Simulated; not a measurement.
A run of the program is set up as follows.

Contents of input.yaml:

```yaml
crystal:
  lattice:
    - [3.8055859341, 0.0, 0.0]
    - [-1.902792967, 3.2957340952, 0.0]
    - [0.0, 0.0, 6.084922]
  atoms:
    - { symbol: Fe, position: [0.0, 0.0, 0.0], spin: -1.36 }
    - { symbol: S, position: [0.6666666667, 0.3333333333, 0.224073] }
    - { symbol: S, position: [0.3333333333, 0.6666666667, 0.775927] }
    - { symbol: Li, position: [0.6666666667, 0.3333333333, 0.640838] }
    - { symbol: Li, position: [0.3333333333, 0.6666666667, 0.359162] }
hamiltonian:
  xc: lda
  pseudopotentials: { kind: paw }
  hubbard: { sites: [{ species: Fe, l: d, u_eff: 3.0 }] }
magnetization:
  spin_polarized: true
kpoints:
  mp_grid: { grid: [6, 6, 4] }
scf:
  occupations: { method: fermi_dirac, width: 0.05 }
output:
  forces: true
  stress: true
  eigenvalues: true
```

Potentials or basis: built-in PAW.

Launch:

```sh
$ dft run input.yaml --threads 2 --pin off --max-ram 5632MiB --backend cpu --events-out ev --progress --plain --runs-dir out
```

Problem. Estimate the site moments.

Solution. Fe -3.48; S -0.11; Li -0.02 μB.

Problem. Estimate the band gap on the k mesh.

Solution. 1.06 eV, indirect (least direct gap 1.29 eV).

Problem. What does it give for the largest force?

Solution. 0.063 eV/Å.

Problem. Predict the net moment.

Solution. -4.00 μB per cell.

Stress tensor (GPa, compression positive):
```
-2.74 -0.84  0.18
-0.84 -3.71 -0.11
 0.18 -0.11 -3.03
```

Caveat: the magnetic or orbital state may not be the lowest; a cell with one magnetic atom can't hold antiferromagnetic order, which such compounds often take; the PAW data sets come from PBE, with cores solved anew for the run's functional, which leaves a small shift of forces and pressure. The state reached can hang on the start; a lower one may exist.

The LDA+U single point behind this (5 atoms in its input) took 3.2 min (wall time) on 2 threads of Arm Neoverse N1, with a peak memory of 0.88 GiB. The host was shared with other jobs. The program was a development build.
